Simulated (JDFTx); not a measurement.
# MnPd in JDFTx: convergence with energy threshold

MnPd:

```
CELL_PARAMETERS angstrom
2.87700 0.00000 0.00000
0.00000 2.87700 0.00000
0.00000 0.00000 3.58500
ATOMIC_POSITIONS crystal
Pd 0.50000 0.50000 0.50000
Mn 0.00000 0.00000 0.00000
```

* Program: JDFTx 1.7.0 (patched build)
* Task: convergence study
* Functional: PBEsol
* Potentials or basis: PseudoDojo-SR-PBEsol-0.4-stringent with smoothed tails
* Cutoff: 1796 eV
* Density cutoff: 14368 eV
* k mesh: 4 × 4 × 3
* Occupations: fermi-dirac, width 0.05 eV
* Spin: collinear spin, ferromagnetic start
* Starting moments: [0.0, 4.0] μB

These are the settings of the first run; the series varies energy threshold, with any setting tied to it.

Hardware: 1 thread of Arm Neoverse V1, on a shared host.

Q: The values tried are 0.001 Ha, 0.0001 Ha, 1e-05 Ha, 1e-06 Ha, 1e-07 Ha, 1e-08 Ha, 1e-10 Ha, loosest first. From which on does the pressure stay within 0.1 GPa of the tightest run that finished?

A: From 1e-06 Ha on.

| energy threshold | energy less the tightest run, at zero smearing (meV/atom) | pressure (GPa) | SCF cycles | CPU time (s) | peak memory (GiB) |
| --- | --- | --- | --- | --- | --- |
| 0.001 Ha | 0.02 | -5.66 | 6 | 130 | 0.2 |
| 0.0001 Ha | 0.02 | -5.66 | 6 | 130 | 0.2 |
| 1e-05 Ha | 0.00 | -5.56 | 7 | 130 | 0.21 |
| 1e-06 Ha | 0.00 | -5.44 | 8 | 140 | 0.22 |
| 1e-07 Ha | 0.00 | -5.45 | 10 | 150 | 0.23 |
| 1e-08 Ha | 0.00 | -5.45 | 11 | 150 | 0.24 |
| 1e-10 Ha | 0.00 | -5.45 | 15 | 180 | 0.24 |

Against the tightest run, the energy stays within 1 meV/atom from 0.001 Ha on. The tightest run that finished is the yardstick and may itself not be fully converged.

Caveat, for the tightest run too: the k mesh is coarse (spacing up to 0.58 Å⁻¹), so the values aren't converged; this set's palladium file may shift the pressure by some GPa.
